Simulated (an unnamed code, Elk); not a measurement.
## Si: Kohn–Sham core eigenvalues

```yaml
crystal:
  lattice:
    - [0.00000, 2.71547, 2.71547]
    - [2.71547, 0.00000, 2.71547]
    - [2.71547, 2.71547, 0.00000]
  atoms:
    - { symbol: Si, position: [0.50000, 0.50000, 0.50000] }
    - { symbol: Si, position: [0.75000, 0.75000, 0.75000] }
```

Atoms are numbered in the order listed.

Conventional cell: a = 5.431 Å, b = 5.431 Å, c = 5.431 Å, α = 90.00°, β = 90.00°, γ = 90.00°. Si (atom 1) has 4 Si at 2.35 Å as nearest neighbours.

The structure is an experimental refinement, used without relaxation.

Theory: DFT, PBE, all-electron APW+lo, Dirac cores, scalar-relativistic bands (Elk 11.2.3 with local patches).

Sampling and basis: a Γ-centred 9×9×9 k mesh, Fermi–Dirac smearing of 0.0272 eV, R·Kmax = 8 on the mean sphere radius, lmax = 10, no spin polarisation; local orbitals for empty d or f shells were added to the species files; the unnamed code's LAPW agrees with Elk's plain run of this crystal within 0.15 eV in the gap (where the two part, Elk's levels and gaps are left out).

Levels are Kohn–Sham eigenvalues in eV below the valence-band top. Cores are solved by the Dirac equation on point nuclei, without Breit or QED terms; the bands are scalar-relativistic. These are initial-state values: measured binding energies are usually larger (except deep s levels of the heaviest atoms), while splittings and shifts carry over better.

List the core levels of Si1.

1s 1779.85, 2s 133.76, 2p1/2 90.23, 2p3/2 89.58.

What are the spin–orbit splittings of the core shells of Si1?

2p 0.65 eV.

Shifts from these values (positive: deeper below the valence-band top) under changes of the run:

```tsv
change	Si1 1s (eV)	Si1 2p3/2 (eV)
volume scaled by 0.96	-0.11	-0.07
volume scaled by 0.99	-0.03	-0.02
volume scaled by 1.02	+0.05	+0.03
volume scaled by 1.06	+0.15	?
volume scaled by 0.94	?	-0.10
volume scaled by 0.98	-0.05	-0.03
volume scaled by 1.01	+0.03	+0.02
volume scaled by 1.04	+0.10	+0.06
```

What belongs in the row "volume scaled by 0.94", column "Si1 1s (eV)"?

-0.16.

Fill in "Si1 2p3/2 (eV)" for the row "volume scaled by 1.06".

+0.10.

Wall-clock times with 2 atoms in the input: unnamed code, 7 s, on one thread of Arm Neoverse N1 or Arm Neoverse V1 (where recorded). Some hosts were shared with other jobs. The unnamed code was a development build.
